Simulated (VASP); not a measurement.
# KH under changes of volume

One of the cells (23.612 Å³/atom); the others are scaled copies at fixed shape and fractional positions:

```
CELL_PARAMETERS angstrom
0.00000 2.86887 2.86887
2.86887 0.00000 2.86887
2.86887 2.86887 0.00000
ATOMIC_POSITIONS crystal
K 0.00000 0.00000 0.00000
H 0.50000 0.50000 0.50000
```

```yaml
Program: VASP 6.6.1
Functional: PBE
Potentials_or_basis: VASP PAW PBE potentials, release 64 (K_sv, H)
Cutoff: 520 eV
k_mesh: 8 × 8 × 8
Occupations: fermi-dirac, width 0.05 eV
Spin: no spin polarisation
```

```csv
volume (Å³/atom),energy over the lowest point (meV/atom),pressure (GPa),gap on the mesh (eV)
21.760,?,?,?
22.223,1.50,0.6,3.44
22.686,0.14,0.3,3.44
23.612,0.00,-0.3,3.43
24.075,1.06,-0.5,3.42
24.538,2.78,-0.8,3.41
```

Task: What does the run at 21.760 Å³/atom give?

Result: Energy over the lowest point 3.84 meV/atom; pressure 0.9 GPa; gap on the mesh 3.44 eV.

Worked out: A Birch-Murnaghan fit of order 3 (a polynomial in V^(-2/3)) to the other rows has its minimum at 23.18 Å³/atom with B0 = V·E''(V) = 13.8 GPa and B' = 4.0. It gives 3.84 meV/atom at 21.760 Å³/atom, against the run's 3.84, and -dE/dV = 1.0 GPa, against 0.9. 

Energies are extrapolated to zero smearing.

A mesh can miss the band edges.

Cost: 6 timed runs behind this (PBE equation of state; inputs of 2 atoms) needed 14 to 16 s of wall time each (median 15 s), on one MPI rank of Intel Xeon Platinum 8488C (Sapphire Rapids). Launch command: `mpirun -np 1 vasp_std > vasp.out`. The hosts were shared with other jobs.
